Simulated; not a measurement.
**Two states of FeCO3**

```
Fe C O
1.0
     0.00000    2.73636   10.37143
    -2.36977   -1.36819   10.37143
     2.36977   -1.36819   10.37143
Fe C O
4 4 12
Direct
  0.00000 0.00000 0.00000
  0.50000 0.50000 0.50000
  0.25000 0.25000 0.25000
  0.75000 0.75000 0.75000
  0.12500 0.12500 0.12500
  0.62500 0.62500 0.62500
  0.37500 0.37500 0.37500
  0.87500 0.87500 0.87500
  0.12500 0.85073 0.39927
  0.62500 0.35073 0.89927
  0.39927 0.12500 0.85073
  0.89927 0.62500 0.35073
  0.35073 0.89927 0.62500
  0.85073 0.39927 0.12500
  0.37500 0.64927 0.10073
  0.87500 0.14927 0.60073
  0.10073 0.37500 0.64927
  0.60073 0.87500 0.14927
  0.14927 0.60073 0.87500
  0.64927 0.10073 0.37500
```

The numbers come from plane-wave PAW DFT: PBE, with U_eff = 4.47 eV on Fe d (all-electron-ortho-atomic projectors), 420 eV, 5×5×5 Γ-centred k points, methfessel-paxton occupations (width 0.0147 eV). Nothing was relaxed.

State A: Fe1 up, Fe2 up, Fe3 down, Fe4 down (collinear spin). State B: Fe1 up, Fe2 down, Fe3 up, Fe4 down (collinear spin).

Question: Compare the two self-consistent states.

Answer: They are level within 1 meV an atom.

```tsv
state	free energy (meV/atom)	largest moment in a small sphere (μB)	net moment (μB/cell)	gap on mesh (eV)	pressure (GPa)	largest force (eV/Å)
A	0.0	3.50	0.00	3.66	0.4	0.58
B	0.6	3.51	0.00	3.76	0.5	0.49
```

Origin: a database entry at a rescaled volume. Caveats: an odd or shifted mesh can miss the band edges, so this level's true gap may be smaller; gaps of Fe, Co and Ni magnets come out low on these datasets.

Timing: of two timed runs behind this (inputs of 20 atoms), the shorter took 2.1 min of wall time and the longer 2.5 min, on 4 threads (processor not recorded). The program was a development build.
